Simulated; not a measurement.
Convergence of HgTe with the plane-wave cutoff

Theory: DFT PBEsol, scalar-relativistic, plane waves, PAW.

```xyz
6
Lattice="4.6554 0.0000 0.0000 -2.3277 4.0317 0.0000 0.0000 0.0000 10.4232" Properties=species:S:1:pos:R:3 pbc="T T T"
Hg    0.7359    1.2746    0.0000
Hg   -1.5918    2.7571    6.9488
Hg    3.1837    0.0000    3.4744
Te    1.1303    1.9577    5.2116
Te   -1.1974    2.0740    1.7372
Te    2.3949    0.0000    8.6860
```

```json
{
  "Γ-centred k-mesh": "6×6×4",
  "occupation rule": "Gaussian smearing, 0.02 eV",
  "spin treatment": "unpolarised",
  "valence charge of the PAW sets": "Hg 20, Te 16"
}
```

The atoms stay fixed while the plane-wave cutoff is varied. ΔE is the energy extrapolated to zero smearing, less that of the reference run (850 eV). The cell isn't necessarily relaxed at this level. Spin–orbit coupling is left out. Pressure is positive in compression and holds a correction for the finite cutoff (Pulay stress).

Times are rough; the reference took 96 s on 1 thread of Arm Neoverse V1, on a shared host, peak memory 0.95 GiB.

Tried: 150, 200, 250, 300, 350, 380, 420, 460, 520, 600, 700, 850 eV. From which plane-wave cutoff on does the energy per atom stay within 100, 10 and 1 meV of the reference?

300 for 100 meV, 350 for 10 meV, 460 for 1 meV. The reference itself isn't shown to be converged. At 350 eV, where the energy is within 10 meV, force components already agree to within 0.002 eV/Å, where the largest force is 0.032 eV/Å.

| cutoff (eV) | ΔE (meV/atom) | P (GPa) | largest change of a force component (eV/Å) | gap on mesh (eV) | plane waves at Γ | wall time (s) |
| --- | --- | --- | --- | --- | --- | --- |
| 150 | 55243 | 0.28 | 1.067 | 0.668 | 825 | 9 |
| 200 | 8898 | -2.75 | 0.177 | 0.489 | 1297 | 10 |
| 250 | 1142 | -1.53 | 0.052 | 0.589 | 1731 | 14 |
| 300 | 93.7 | -1.62 | 0.023 | 0.602 | 2369 | 17 |
| 350 | 4.97 | -1.69 | 0.002 | 0.606 | 2917 | 21 |
| 380 | 2.28 | -1.70 | 0.001 | 0.606 | 3315 | 27 |
| 420 | 1.55 | -1.70 | 0.001 | 0.606 | 3809 | 36 |
| 460 | 0.72 | -1.70 | 0.001 | 0.606 | 4399 | 29 |
| 520 | 0.28 | -1.71 | 0.000 | 0.606 | 5229 | 33 |
| 600 | 0.13 | -1.71 | 0.000 | 0.606 | 6605 | 45 |
| 700 | 0.04 | -1.71 | 0.000 | 0.606 | 8223 | 54 |
| 850 | 0.00 | -1.71 | 0.000 | 0.606 | 10993 | 96 |

This form isn't the usual stable structure of the compound.